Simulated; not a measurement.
CrSBr:

```
Br Cr S
1.0
     3.54046    0.00000    0.00000
     0.00000    4.75547    0.00000
     0.00000    0.00000    8.39404
Br Cr S
2 2 2
Direct
  0.50000 0.50000 0.33404
  0.00000 0.00000 0.66596
  0.00000 0.50000 0.12126
  0.50000 0.00000 0.87874
  0.00000 0.00000 0.07050
  0.50000 0.50000 0.92950
```

The cell is a database's computed one.

Alike in all runs: program unnamed; functional PBE; potentials or basis built-in PAW; cutoff 420 eV (not typed: the program's choice for these potentials); k mesh 8 × 6 × 3; occupations fermi-dirac, width 0.05 eV.

Only the start or the spin constraint differs. Which run ends lowest in energy?
A. no spin polarisation
B. collinear spin, ferrimagnetic start of up to 3 μB
C. collinear spin, random start of up to 2.89 μB
D. collinear spin, antiferromagnetic start of up to 3 μB
E. collinear spin, ferromagnetic start of up to 3 μB

E.

```tsv
start	free energy over the lowest (meV/atom)	net moment (μB)	site or absolute moments (μB)	gap
collinear spin, random start of up to 2.89 μB	17.9	0.00	Br +0.00, -0.00; Cr +2.63, -2.63; S +0.02, -0.02	0.63 eV
collinear spin, ferromagnetic start of up to 3 μB	0.0	6.00	Br +0.01; Cr +2.71; S -0.10	0.43 eV
no spin polarisation	473.7	-	-	none (metal or under the smearing width)
collinear spin, ferrimagnetic start of up to 3 μB	17.9	0.00	Br +0.00, -0.00; Cr +2.63, -2.63; S +0.02, -0.02	0.63 eV
collinear spin, antiferromagnetic start of up to 3 μB	17.9	0.00	Br +0.00, -0.00; Cr +2.63, -2.63; S +0.02, -0.02	0.63 eV
```

The spin-polarised runs without a constraint all converged, yet they end up to 18 meV/atom apart: a converged run can sit in a state that isn't the lowest. Allowing spin polarisation gains 474 meV/atom. A still lower state may exist.

Caveats: odd divisions of the mesh miss points on the zone boundary, where band edges often lie, so the gap on the mesh can be too wide (some runs); the magnetic or orbital state may not be the lowest (some runs); semilocal functionals often make such compounds metallic where correlation or magnetic order opens a gap, which also shifts bond lengths (some runs).

Timing: 5 timed runs behind this (PBE single point; inputs of 6 atoms) needed 8 to 44 s of wall time each (median 37 s), on 2 threads of Arm Neoverse V1. Launch command: `dft run input.yaml --threads 2 --pin off --max-ram 5632MiB --backend cpu --events-out ev --progress --plain --runs-dir out`. The hosts were shared, and the program was a development build.
